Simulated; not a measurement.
**LiO: the effect of functional**

Crystal: LiO.

```
O Li
1.0
     2.67161    0.00000    0.00000
     0.00000    2.67161    0.00000
     0.00000    0.00000    2.13188
O Li
1 1
Cartesian
  1.3358 1.3358 1.0659
  0.0000 0.0000 0.0000
```

The cell comes from a database or a generator and needn't be the stable form of this composition.

Alike in all runs:

| Item | Value |
| --- | --- |
| Program | unnamed code |
| Task | band structure |
| Potentials or basis | built-in PAW |
| k mesh | 10 × 10 × 12 |
| Occupations | fermi-dirac, width 0.05 eV |
| Spin | no spin polarisation |

```csv
functional,cutoff,pressure (GPa)
LDA,420 eV (not typed: the program's choice for these potentials),-10.9
PBE,420 eV (not typed: the program's choice for these potentials),-1.4
PBEsol,420 eV (not typed: the program's choice for these potentials),-5.6
RPBE,420 eV (not typed: the program's choice for these potentials),3.0
revPBE,420 eV (not typed: the program's choice for these potentials),2.2
BLYP,420 eV (not typed: the program's choice for these potentials),?
r2SCAN,500 eV (not typed: the program's choice for these potentials),-5.7
```

**Question.** What does the run with functional BLYP give?

**Answer.** Pressure 1.2 GPa.

Caveats: an odd number of electrons without spin polarisation forces a metal; a magnetic or distorted state may lie lower; the PAW data sets come from PBE, with cores solved anew for the run's functional, which leaves a small shift of forces and pressure (some runs).

Wall-clock times with 2 atoms in the input: LDA band structure, 0.72 s; PBEsol band structure, 0.76 s; BLYP band structure, 0.77 s; PBE band structure, 0.85 s; RPBE band structure, 0.9 s; revPBE band structure, 0.92 s; r2SCAN band structure, 1.3 s. They ran on 2 threads of Intel Xeon 6975P-C (Granite Rapids). The times give a sense of scale, and aren't a controlled comparison. The hosts were shared, and the program was a development build.
